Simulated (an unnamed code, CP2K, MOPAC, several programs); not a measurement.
Energy against volume for Cs2KYF6 (started from an entry of an open crystallographic database), at fixed shape and fractional coordinates, computed by several methods (PBE and r2SCAN, where shown, with plane waves in the unnamed code); the cell shown is that of r2SCAN. With free coordinates or axes held, a curve is too stiff, and on another method's shape its minimum isn't the method's own volume. It is cubic, Fm-3m (No. 225); conventional cell a = 9.435 Å, 21.00 Å³ an atom. K has 6 F at 2.55 Å; Cs has 12 F at 3.34 Å; Y has 6 F at 2.17 Å; F has 1 Y at 2.17 Å and 1 K at 2.55 Å and 4 Cs at 3.34 Å. Spin-unpolarised throughout; all numbers are computed. Energies count from each curve's lowest point; fits are third-order Birch-Murnaghan.

```cif
data_structure
_symmetry_space_group_name_H-M 'P 1'
_symmetry_Int_Tables_number 1
_cell_length_a 6.6716
_cell_length_b 6.6716
_cell_length_c 6.6716
_cell_angle_alpha 60.000
_cell_angle_beta 60.000
_cell_angle_gamma 60.000
_cell_volume 209.97
loop_
_atom_site_label
_atom_site_type_symbol
_atom_site_fract_x
_atom_site_fract_y
_atom_site_fract_z
_atom_site_occupancy
K1 K 0.50000 0.50000 0.50000 1
Cs1 Cs 0.25000 0.25000 0.25000 1
Cs2 Cs 0.75000 0.75000 0.75000 1
Y1 Y 0.00000 0.00000 0.00000 1
F1 F 0.77040 0.22960 0.22960 1
F2 F 0.22960 0.77040 0.22960 1
F3 F 0.22960 0.77040 0.77040 1
F4 F 0.77040 0.22960 0.77040 1
F5 F 0.22960 0.22960 0.77040 1
F6 F 0.77040 0.77040 0.22960 1
```

PBE/SZV (CP2K), on the shape of the cell shown:
```
V (Å³/atom)  E (meV/atom)
     18.478        147.53
     19.738         59.73
     20.997         14.23
     22.257          0.00
     23.517          7.16
```
V₀ = 22.40 Å³ an atom and B₀ = 47 GPa.

PM7 (MOPAC), on the shape of the cell shown, as a cluster of 40 atoms at the zone centre:
```csv
V (Å³/atom),E (meV/atom)
18.478,15.25
19.738,0.00
20.997,19.06
22.257,52.53
23.517,103.67
```
The points scatter about a smooth fit, so no fit is quoted.

PBE, on the shape of its own relaxed cell:
```csv
V (Å³/atom),E (meV/atom)
20.756,12.08
21.419,2.96
22.081,0.00
22.743,2.34
23.406,8.96
```
V₀ = 22.10 Å³ an atom and B₀ = 42 GPa.

**Question.** PBE/DZVP (CP2K), on the shape of the cell shown, gives

| V (Å³/atom) | E (meV/atom) |
| --- | --- |
| 18.478 | 91.31 |
| 19.738 | 29.50 |
| 20.997 | 2.12 |
| 22.257 | 0.00 |
| 23.517 | 15.18 |

What equilibrium volume and bulk modulus follow?

**Answer.** V₀ = 21.76 Å³ an atom and B₀ = 44 GPa.

light PBE (260 eV, its own mesh), on the shape of the cell shown:

| V (Å³/atom) | E (meV/atom) |
| --- | --- |
| 19.318 | 88.02 |
| 20.158 | 31.56 |
| 20.997 | 0.00 |
| 21.837 | 61.50 |
| 22.677 | 74.95 |
| 23.517 | 32.18 |

The points scatter about a smooth fit, as a low cutoff and a light mesh can make them, so no fit is quoted.

Wall time of the runs, where recorded: PBE single point in the unnamed code (11 runs, 10 atoms), 0.85 to 3.1 s each on 2 threads. They ran on Arm Neoverse V1. Each time covers all that its run computed. The hosts were shared, so the times are rough. The unnamed code was a development build.
